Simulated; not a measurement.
# AlAs (F-43m): notebook, part 2 of 2

The steps go on from the part before.

## (3) Relaxation of cell and atoms, PBE+D4

The input, input.yaml:

```yaml
crystal:
  lattice:
    - [0.0, 2.8304, 2.8304]
    - [2.8304, 0.0, 2.8304]
    - [2.8304, 2.8304, 0.0]
  atoms:
    - { symbol: As, position: [0.75, 0.75, 0.75] }
    - { symbol: Al, position: [0.0, 0.0, 0.0] }
hamiltonian:
  xc: pbe
  pseudopotentials: { kind: paw }
  dispersion: d4
kpoints:
  mp_grid: { grid: [8, 8, 8] }
scf:
  occupations: { method: fermi_dirac, width: 0.05 }
output:
  forces: true
  stress: true
  write_density: true
  write_potential: true
  elf: true
  volumetric_format: npy
relax:
  f_tol: 0.01
  max_steps: 40
  cell: { stress_tol: 0.05 }
```

Potentials or basis: built-in PAW.

On the command line:

```console
$ dft run input.yaml --threads 2 --pin off --max-ram 5632MiB --backend cpu --events-out ev --progress --plain --runs-dir out
```

Output:

```text
Warning: RAYON_NUM_THREADS=2 ignored (pool sized by the plan → 2); use --threads N
Engine: dft, x86_64-unknown-linux-gnu
Pseudopotentials: kind: paw
Pseudopotential: As, paw, valence charge 15, recommended cutoff 420 eV (normal), As.paw
Pseudopotential: Al, paw, valence charge 3, recommended cutoff 420 eV (normal), Al.paw
Functional definition: PBE
  parameter kappa = 0.804
  parameter beta = 0.06672455060314922
  exchange = pbe_x(kappa = kappa, mu = beta*pi^2/3)
  correlation = pbe_c(beta = beta)
Crystal: 2 atoms, lattice volume = 45.350 Å³
Basis set: ecut = 420 eV, 893 PW (Γ), exchange–correlation on 54×54×54 points (8 copies of the dense FFT grid, shifted against one another)
Bands: 13, of which v1, the nominal top of the filled ones, is band 9 counted from 1 (8 counted from 0)
Symmetry: 24 space group operations
Space group: F-43m (ITA 216), of the structure as read, at distance tolerance 3.6e-5 Å
k-points: 29 of 512 (time reversal used)
Non-local potential: As, projectors of the file, l = 0: 2, l = 1: 2, l = 2: 3, l = 3: 1
Non-local potential: Al, projectors of the file, l = 0: 2, l = 1: 2, l = 2: 1
PAW form: soft (Blöchl's): semilocal exchange-correlation on the pseudo side does not see the compensation charge
PAW one-centre angular grid: As, 590 points (default); XC on 64 Gauss nodes
PAW one-centre angular grid: Al, 110 points (default); XC on 64 Gauss nodes
Initial density: superposition of atomic densities (neutral atoms: chi_scale 0, normalization atom), corrected by the library's trained network
Initial wavefunctions: pseudopotential atomic-orbital guess
Functional: x = pbe(κ = 0.804, μ = 0.2195149727645171), c = pbe(β = 0.06672455060314922)
SCF iter   1: F=—  HF=-5395.276512 eV  |F-HF|=—  |Δ(HF+E_count)|=         —  Δρ=1.65e-3  dr2=2.27e-3  ethr=1.77e-3  ⟨swp⟩=5.4  Hψ=2257  notcnv=0
preconditioner: auto → none  [insulator: Δε(μ)=1.420 eV  Ē_g=9.908 eV  σ=0.050 eV  W_gap=1.00  n_scr=14 (ndim 8)  ℏωp=15.6 eV  f_vac=0.006  D(μ)=0.00/eV (n_scr^D=0)  ε∞_Penn≈3.5]
SCF iter   2: F=—  HF=-5395.275684 eV  |F-HF|=—  |Δ(HF+E_count)|=   8.28e-4  Δρ=4.95e-4  dr2=1.06e-4  ethr=1.26e-5  ⟨swp⟩=1.9  Hψ=677  notcnv=0
SCF iter   3: F=—  HF=-5395.275725 eV  |F-HF|=—  |Δ(HF+E_count)|=   4.10e-5  Δρ=2.02e-4  dr2=1.29e-5  ethr=5.87e-7  ⟨swp⟩=1.8  Hψ=437  notcnv=0
SCF iter   4: F=—  HF=-5395.275695 eV  |F-HF|=—  |Δ(HF+E_count)|=   3.04e-5  Δρ=2.25e-5  dr2=1.14e-7  ethr=7.15e-8  ⟨swp⟩=2.0  Hψ=491  notcnv=0
iter 5 did not close the SCF: its close was put off for the readings that it lacked (scf_convergence_deferred on its scf_iter line)
SCF iter   5: F=-5395.275695 eV  HF=-5395.275695 eV  |F-HF|=1.27e-9  |Δ(HF+E_count)|=   1.82e-7  Δρ=1.67e-6  dr2=1.08e-9  ethr=6.35e-10  ⟨swp⟩=2.0  Hψ=493  notcnv=0
SCF iter   6: F=-5395.275695 eV  HF=-5395.275695 eV  |F-HF|=4.58e-10  |Δ(HF+E_count)|=  3.29e-10  Δρ=6.09e-7  dr2=1.73e-10  ethr=5.99e-12  ⟨swp⟩=4.8  Hψ=1805  notcnv=0
SCF 1 converged in 6 iterations: F = -5395.275695 eV  dr2 = 1.73e-10
relax step   1: F+E_penalty+E_count = -5395.27569471 eV  Δ(F+E_penalty+E_count) = +0.000e0 eV  max|allowed force component| = 9.946e-17 eV/Å  Δτ_max = 0.0000 Å  P = +0.120 GPa  Ω = 45.350 Å³  (6 SCF iters, dr2 threshold 1.00e-7 eV, accepted)
Crystal: 2 atoms, lattice volume = 45.414 Å³
Initial density: handed on by an earlier stage of this run
Initial wavefunctions: those handed on with the density
iter 1 solved again at ethr=1.53e-8 eV; its pass at ethr=3.10e-3 eV (dr2=2.76e-6 eV) is discarded
SCF iter   1: F=—  HF=-5395.275753 eV  |F-HF|=—  |Δ(HF+E_count)|=         —  Δρ=6.05e-5  dr2=2.61e-6  ethr=1.53e-8  ⟨swp⟩=2.4  Hψ=2453  notcnv=0
preconditioner: auto → none  [insulator: Δε(μ)=1.447 eV  Ē_g=9.913 eV  σ=0.050 eV  W_gap=1.00  n_scr=14 (ndim 8)  ℏωp=15.6 eV  f_vac=0.005  D(μ)=0.00/eV (n_scr^D=0)  ε∞_Penn≈3.5]
SCF iter   2: F=—  HF=-5395.275710 eV  |F-HF|=—  |Δ(HF+E_count)|=   4.33e-5  Δρ=2.70e-5  dr2=3.64e-7  ethr=1.45e-8  ⟨swp⟩=2.1  Hψ=475  notcnv=0
SCF iter   3: F=—  HF=-5395.275710 eV  |F-HF|=—  |Δ(HF+E_count)|=   8.99e-9  Δρ=6.89e-6  dr2=3.77e-8  ethr=2.02e-9  ⟨swp⟩=2.2  Hψ=631  notcnv=0
SCF iter   4: F=-5395.275710 eV  HF=-5395.275710 eV  |F-HF|=1.03e-9  |Δ(HF+E_count)|=   1.00e-8  Δρ=2.13e-6  dr2=1.28e-9  ethr=2.01e-10  ⟨swp⟩=7.0  Hψ=1781  notcnv=0
SCF 2 converged in 4 iterations: F = -5395.275710 eV  dr2 = 1.28e-9
relax step   2: F+E_penalty+E_count = -5395.27571006 eV  Δ(F+E_penalty+E_count) = -1.535e-5 eV  max|allowed force component| = 3.903e-17 eV/Å  Δτ_max = 0.0000 Å  P = +0.014 GPa  Ω = 45.414 Å³  energy of the carried Pulay correction = -1.184e-5 eV  (4 SCF iters, dr2 threshold 3.61e-8 eV, accepted)
Initial wavefunctions: pseudopotential atomic-orbital guess (no wavefunctions were taken with the density)
iter 1 solved again at ethr=1.39e-7 eV; its pass at ethr=3.10e-3 eV (dr2=2.50e-5 eV) is discarded
SCF iter   1: F=—  HF=-5395.275770 eV  |F-HF|=—  |Δ(HF+E_count)|=         —  Δρ=2.80e-6  dr2=2.13e-9  ethr=1.39e-7  ⟨swp⟩=2.6  Hψ=3163  notcnv=0
eigensolver tolerance schedule: the retry pair's looser diagonalisation over-reported the residual by 11780.52 of it (diagonalisation noise at 1.12 of the residual, at the tolerance the schedule requests for it); recorded, not acted on — ethr = c·dr2/N_el stays at c = 1.0e-1
SCF iter   2: F=—  HF=-5395.275727 eV  |F-HF|=—  |Δ(HF+E_count)|=   4.25e-5  Δρ=1.51e-6  dr2=6.23e-10  ethr=1.18e-11  ⟨swp⟩=3.0  Hψ=708  notcnv=0
SCF iter   3: F=—  HF=-5395.275727 eV  |F-HF|=—  |Δ(HF+E_count)|=  6.56e-10  Δρ=6.60e-7  dr2=1.27e-10  ethr=3.46e-12  ⟨swp⟩=2.0  Hψ=428  notcnv=0
SCF iter   4: F=-5395.275727 eV  HF=-5395.275727 eV  |F-HF|=1.27e-11  |Δ(HF+E_count)|=  2.27e-10  Δρ=1.26e-7  dr2=1.07e-11  ethr=1.00e-12  ⟨swp⟩=3.9  Hψ=1567  notcnv=0
SCF 3 converged in 4 iterations: F = -5395.275727 eV  dr2 = 1.07e-11
relax step   3: F+E_penalty+E_count = -5395.27572730 eV  Δ(F+E_penalty+E_count) = -1.724e-5 eV  max|allowed force component| = 3.094e-17 eV/Å  Δτ_max = 0.0000 Å  P = +0.015 GPa  Ω = 45.414 Å³  stress off target by 1.47e-2 GPa  SCF on the basis re-selected at this cell (its energy is not comparable with the rows above)  (4 SCF iters)
basis re-selected at this cell: Δ(F+E_penalty+E_count) = -1.724e-5 eV, ΔP = +0.000 GPa vs the last step (what re-selecting the basis moved, of the pressure what is left beyond the Pulay correction that the steps carried, after the strain that the cell walked since its last selection, with what the two solves' SCF thresholds leave and, on support functions, any second-order correction that the steps lacked; it is no measure of the basis error at this ecutwfc). This SCF's stress stands 1.47e-2 GPa from its target on what of the cell is left free (relax.cell.stress_tol is 5.00e-2 GPa) and its largest allowed force component is 3.09e-17 eV/Å (relax.f_tol is 1.00e-2 eV/Å): within both
SCF converged after 4 iterations
Free energy (F): -5395.275727 eV
Harris-Foulkes:  -5395.275727 eV  (|F-HF|=1.27e-11)
Internal energy: -5395.275727 eV  (E = F + TS)
E sigma→0 (E₀):  -5395.275727 eV
Entropy (-TS):   -0.000000 eV (-0.000 meV/atom)
Fermi energy:    7.082846 eV
--- Per-component energies (eV) ---
  E_band       = -266.566138
  E_kinetic    = 126.771677
  E_local      = -2114.701531  (includes V_loc(G=0)·N_el)
  E_nonlocal   = -659.943326
  E_hartree    = 1131.079503
  E_xc         = -119.094872
  E_vxc        = -108.434860  (∫ρ·V_xc dr)
  E_paw        = -2303.071025  (= ΣΔE_a)
  E_vpaw       = 227.583055  (= ΣTr[D̂ρ^β])
  E_aug_tail   = 0.000006  (compensation charges beyond the density's cutoff)
  E_ewald      = -1455.643046
  E_disp       = -0.673113  (pairwise vdW)
  E_smearing   = -0.000000  (= −TS)
  E_closure    = 0.000000  (closes the sum)
  Σ components = -5395.275727   (vs F -5395.275727, Δ=0.00e0)
--- Forces (eV/Å), atoms counted from 1 ---
  atom   1  As     0.00000000     0.00000000    -0.00000000
  atom   2  Al    -0.00000000     0.00000000     0.00000000
  max |Σ_I F_I| component: 4.92e-17 eV/Å
--- Stress (GPa, compression-positive) ---
        0.014689      -0.000000      -0.000000
       -0.000000       0.014689       0.000000
        0.000000       0.000000       0.014689
  P = ⅓ Tr σ = 0.0147 GPa (0.147 kbar)
--- Band table (eV; the first three rows and the last of 29) ---
  k-point 0: bands = ["-28.0165", "-28.0165", "-28.0165", "-28.0060", "-28.0060", "-5.5041", "6.3514", "6.3514", "6.3514", "8.3942", "10.6525", "10.6525", "10.6525"]
  k-point 1: bands = ["-28.0165", "-28.0164", "-28.0164", "-28.0060", "-28.0060", "-5.3517", "4.9282", "6.1915", "6.1915", "9.1430", "10.9333", "10.9333", "11.0531"]
  k-point 2: bands = ["-28.0164", "-28.0161", "-28.0161", "-28.0059", "-28.0059", "-4.9291", "2.9754", "5.8756", "5.8756", "8.9691", "11.2735", "11.2735", "12.7995"]
  k-point 28: bands = ["-28.0162", "-28.0158", "-28.0147", "-28.0062", "-28.0055", "-3.5135", "1.2790", "3.1881", "3.5427", "10.6799", "11.9947", "12.0620", "12.4165"]
--- Relaxed structure (2 steps of the walk, 2 accepted, 1 SCFs on fresh bases) ---
  F+E_penalty+E_count = -5395.27572730 eV   max|allowed force component| = 3.094e-17 eV/Å   (the final SCF, on the basis selected at the relaxed cell)
  cell:  # Å, volume = 45.4144 Å³
    - [-1.0190744065791172e-34, 2.831747517461473, 2.831747517461473]
    - [2.831747517461473, 3.261038101053177e-33, 2.831747517461473]
    - [2.831747517461473, 2.831747517461473, 3.97439018565856e-33]
  atoms:
    - { symbol: As, position: [0.7499999999999999, 0.7499999999999999, 0.7499999999999999] }
    - { symbol: Al, position: [3.345518499118114e-34, -5.046629600364612e-34, -5.8404814476129775e-34] }
```

rho_z.tsv:

```text
# z_ang	rho[e/angstrom^3]
# format = dft-planar-average/11
# lattice	-0.000000000	2.831747517	2.831747517
# lattice	2.831747517	0.000000000	2.831747517
# lattice	2.831747517	2.831747517	0.000000000
# sites	2
# site	33	4.247621276	4.247621276	4.247621276
# site	13	-0.000000000	-0.000000000	-0.000000000
0.000000	2.198705e-1
0.148322	1.808707e-1
0.296644	1.504744e-1
0.444966	1.271792e-1
0.593288	1.108295e-1
0.741610	1.003772e-1
[... 19 lines left out ...]
3.708052	3.675703e-1
3.856374	2.754673e-1
```

Wall time 14 s (2 threads of Intel Xeon at 2.50GHz (Skylake/Cascade Lake), shared host); peak memory 0.35 GiB.

Results:

```
Free energy                            : -5395.2757 eV
Relaxed volume                         : 22.71 Å³/atom
Relaxed cell                           : a = 4.005 Å, b = 4.005 Å, c = 4.005 Å, α = 60.00°, β = 60.00°, γ = 60.00°
Space group after relaxing (to 0.05 Å) : F-43m (No. 216)
Energy gained by relaxing              : 0.0 meV/atom
Ionic steps                            : 3
Pressure after relaxing                : 0.0 GPa
Band gap on the k mesh                 : 1.45 eV, indirect (least direct gap 2.04 eV)
```

Final structure:
```cif
data_structure
_symmetry_space_group_name_H-M 'P 1'
_symmetry_Int_Tables_number 1
_cell_length_a 4.0047
_cell_length_b 4.0047
_cell_length_c 4.0047
_cell_angle_alpha 60.000
_cell_angle_beta 60.000
_cell_angle_gamma 60.000
_cell_volume 45.41
loop_
_atom_site_label
_atom_site_type_symbol
_atom_site_fract_x
_atom_site_fract_y
_atom_site_fract_z
_atom_site_occupancy
As1 As 0.75000 0.75000 0.75000 1
Al1 Al 0.00000 0.00000 0.00000 1
```

Caveat: the plane-wave basis is chosen anew once the cell has moved, so the energies of steps on either side of that aren't comparable. A k mesh can miss the band edges.

## (4) Relaxation of cell and atoms, RPBE+D4

Edit input.yaml of step 3 so:

```diff
@@ -9,3 +9,3 @@
 hamiltonian:
-  xc: pbe
+  xc: rpbe
   pseudopotentials: { kind: paw }
@@ -19,6 +19,2 @@
   stress: true
-  write_density: true
-  write_potential: true
-  elf: true
-  volumetric_format: npy
 relax:
```

On the command line:

```console
$ dft run input.yaml --threads 2 --pin off --max-ram 5632MiB --backend cpu --events-out ev --progress --plain --runs-dir out
```

Run time: 17 s. Hardware: 2 threads of Intel Xeon at 2.50GHz (Skylake/Cascade Lake), shared host; peak memory 0.35 GiB.

Results (log left out):

```yaml
Free_energy: -5404.6559 eV
Relaxed_volume: 22.35 Å³/atom
Relaxed_cell: a = 3.984 Å, b = 3.984 Å, c = 3.984 Å, α = 60.00°, β = 60.00°, γ = 60.00°
Space_group_after_relaxing_to_0.05_Å: F-43m (No. 216)
Energy_gained_by_relaxing: 1.1 meV/atom
Ionic_steps: 4
Pressure_after_relaxing: 0.0 GPa
Band_gap_on_the_k_mesh: 1.49 eV
```

The path:
```tsv
step	energy change (eV)	largest force (eV/Å)	volume (Å³)
1	0.0000	0.0000	45.35
2	-0.0022	0.0000	44.79
3	-0.0023	0.0000	44.70
4	-0.0021	0.0000	44.70
```

Final structure:
```cif
data_structure
_symmetry_space_group_name_H-M 'P 1'
_symmetry_Int_Tables_number 1
_cell_length_a 3.9836
_cell_length_b 3.9836
_cell_length_c 3.9836
_cell_angle_alpha 60.000
_cell_angle_beta 60.000
_cell_angle_gamma 60.000
_cell_volume 44.70
loop_
_atom_site_label
_atom_site_type_symbol
_atom_site_fract_x
_atom_site_fract_y
_atom_site_fract_z
_atom_site_occupancy
As1 As 0.75000 0.75000 0.75000 1
Al1 Al 0.00000 0.00000 0.00000 1
```

Caveat: the plane-wave basis is chosen anew once the cell has moved, so the energies of steps on either side of that aren't comparable; the PAW data sets come from PBE, with cores solved anew for the run's functional, which leaves a small shift of forces and pressure. A hybrid or GW would open this gap; RPBE tends to underestimate it.

## (5) Relaxation of cell and atoms, revPBE+D3(BJ)

Edit input.yaml of step 4 so:

```diff
@@ -9,5 +9,5 @@
 hamiltonian:
-  xc: rpbe
+  xc: revpbe
   pseudopotentials: { kind: paw }
-  dispersion: d4
+  dispersion: d3bj
 kpoints:
```

On the command line:

```console
$ dft run input.yaml --threads 2 --pin off --max-ram 5632MiB --backend cpu --events-out ev --progress --plain --runs-dir out
```

Run time: 17 s. Hardware: 2 threads of Intel Xeon at 2.50GHz (Skylake/Cascade Lake), shared host; peak memory 0.34 GiB.

Results (log left out):

```yaml
Free_energy: -5402.1187 eV
Relaxed_volume: 22.36 Å³/atom
Relaxed_cell: a = 3.984 Å, b = 3.984 Å, c = 3.984 Å, α = 60.00°, β = 60.00°, γ = 60.00°
Space_group_after_relaxing_to_0.05_Å: F-43m (No. 216)
Energy_gained_by_relaxing: 1.0 meV/atom
Ionic_steps: 4
Pressure_after_relaxing: 0.0 GPa
Band_gap_on_the_k_mesh: 1.47 eV
```

The path:
| step | energy change (eV) | largest force (eV/Å) | volume (Å³) |
| --- | --- | --- | --- |
| 1 | 0.0000 | 0.0000 | 45.35 |
| 2 | -0.0021 | 0.0000 | 44.80 |
| 3 | -0.0021 | 0.0000 | 44.73 |
| 4 | -0.0020 | 0.0000 | 44.73 |

Final structure:
```
As Al
1.0
     0.00000    2.81743    2.81743
     2.81743    0.00000    2.81743
     2.81743    2.81743    0.00000
As Al
1 1
Direct
  0.75000 0.75000 0.75000
  0.00000 0.00000 0.00000
```

Caveat: the plane-wave basis is chosen anew once the cell has moved, so the energies of steps on either side of that aren't comparable; the PAW data sets come from PBE, with cores solved anew for the run's functional, which leaves a small shift of forces and pressure. A k mesh can miss the band edges.

## (6) Relaxation of cell and atoms, revPBE+D4

Edit input.yaml of step 5 so:

```diff
@@ -11,3 +11,3 @@
   pseudopotentials: { kind: paw }
-  dispersion: d3bj
+  dispersion: d4
 kpoints:
```

Potentials or basis: built-in PAW.

On the command line:

```console
$ dft run input.yaml --threads 2 --pin off --max-ram 5632MiB --backend cpu --events-out ev --progress --plain --runs-dir out
```

Run time: 18 s. Hardware: 2 threads of Intel Xeon at 2.50GHz (Skylake/Cascade Lake), shared host; peak memory 0.35 GiB.

Results (log left out):

```yaml
Free_energy: -5402.0289 eV
Relaxed_volume: 22.46 Å³/atom
Relaxed_cell: a = 3.990 Å, b = 3.990 Å, c = 3.990 Å, α = 60.00°, β = 60.00°, γ = 60.00°
Space_group_after_relaxing_to_0.05_Å: F-43m (No. 216)
Energy_gained_by_relaxing: 0.5 meV/atom
Ionic_steps: 4
Pressure_after_relaxing: 0.0 GPa
Band_gap_on_the_k_mesh: 1.48 eV
```

The path:
```tsv
step	energy change (eV)	largest force (eV/Å)	volume (Å³)
1	0.0000	0.0000	45.35
2	-0.0010	0.0000	44.97
3	-0.0010	0.0000	44.92
4	-0.0010	0.0000	44.92
```

Final structure:
```yaml
crystal:
  lattice:
    - [0.00000, 2.82139, 2.82139]
    - [2.82139, 0.00000, 2.82139]
    - [2.82139, 2.82139, 0.00000]
  atoms:
    - { symbol: As, position: [0.75000, 0.75000, 0.75000] }
    - { symbol: Al, position: [0.00000, 0.00000, 0.00000] }
```

Caveat: the plane-wave basis is chosen anew once the cell has moved, so the energies of steps on either side of that aren't comparable; the PAW data sets come from PBE, with cores solved anew for the run's functional, which leaves a small shift of forces and pressure.

## (7) Summary

```tsv
level	gap on the mesh (eV)	pressure (GPa)	relaxed volume (Å³/atom)
PBE+D3(BJ)	1.45	0.0	22.72
PBE+D4	1.45	0.0	22.71
RPBE+D4	1.49	0.0	22.35
revPBE+D3(BJ)	1.47	0.0	22.36
revPBE+D4	1.48	0.0	22.46
```

Alike in all rows: task relaxation of cell and atoms; potentials or basis built-in PAW; no spin polarisation; cell relaxed; k mesh 8 × 8 × 8; cutoff (eV) 420; smearing fermi-dirac 0.05 eV.

Caveats: the plane-wave basis is chosen anew once the cell has moved, so the energies of steps on either side of that aren't comparable; the PAW data sets come from PBE, with cores solved anew for the run's functional, which leaves a small shift of forces and pressure (some runs).

Absolute energies hang on the potentials; compare differences alone.
